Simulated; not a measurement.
**Swapping elements in the structure of Y**

Computed with DFT PBEsol, scalar-relativistic, plane waves, PAW. Run with 420 eV cutoff, 12×12×8 k-mesh, Gaussian smearing of 0.10 eV, no spin polarisation.

Reference structure (relaxed):

```
Y
1.0
     3.59752    0.00000    0.00000
    -1.79876    3.11554    0.00000
     0.00000    0.00000    5.58576
Y
2
Direct
  0.33333 0.66667 0.25000
  0.66667 0.33333 0.75000
```

Each substitution replaces an element on all its sites; cell and atoms are then relaxed within the symmetry of the start. The crystals needn't be the stable forms of their compositions. Lengths are those of the primitive cell. Mesh and smearing follow each crystal's size and gap, and all runs are without spin polarisation.

Spin-orbit coupling is left out, which matters for the bands and energies of heavy elements.

Task: Give the relaxed structure after Y→In.

Result:
```
In
1.0
     3.32276    0.00000    0.00000
    -1.66138    2.87759    0.00000
     0.00000    0.00000    5.38366
In
2
Direct
  0.33333 0.66667 0.25000
  0.66667 0.33333 0.75000
```
It takes space group P6_3/mmc (No. 194, hexagonal). The conventional cell has a = 3.323 Å, b = 3.323 Å, c = 5.384 Å, α = 90.00°, β = 90.00°, γ = 120.00°. Around In (site symmetry -6m2) lie 12 In at 3.31 to 3.32 Å.

Task: Give the relaxed structure after Y→Sb.

Result:
```
Sb
1.0
     3.32197    0.00000    0.00000
    -1.66098    2.87691    0.00000
     0.00000    0.00000    5.46840
Sb
2
Direct
  0.33333 0.66667 0.25000
  0.66667 0.33333 0.75000
```
The structure is hexagonal, space group P6_3/mmc (No. 194). The conventional cell has a = 3.322 Å, b = 3.322 Å, c = 5.468 Å, α = 90.00°, β = 90.00°, γ = 120.00°. Sb (site symmetry -6m2) has 12 Sb at 3.32 to 3.34 Å as nearest neighbours.

Time and hardware: 7 of the runs behind this (PBEsol cell relaxation; inputs of 2 atoms) took 11 to 30 s of wall time each (median 19 s), on one thread of Arm Neoverse V2. Launch command: `dft run input.yaml --threads 1 --pin off --max-ram 2560MiB --backend cpu --events-out ev --progress --plain --runs-dir out`. The hosts were shared, so the times are rough. The program was a development build.
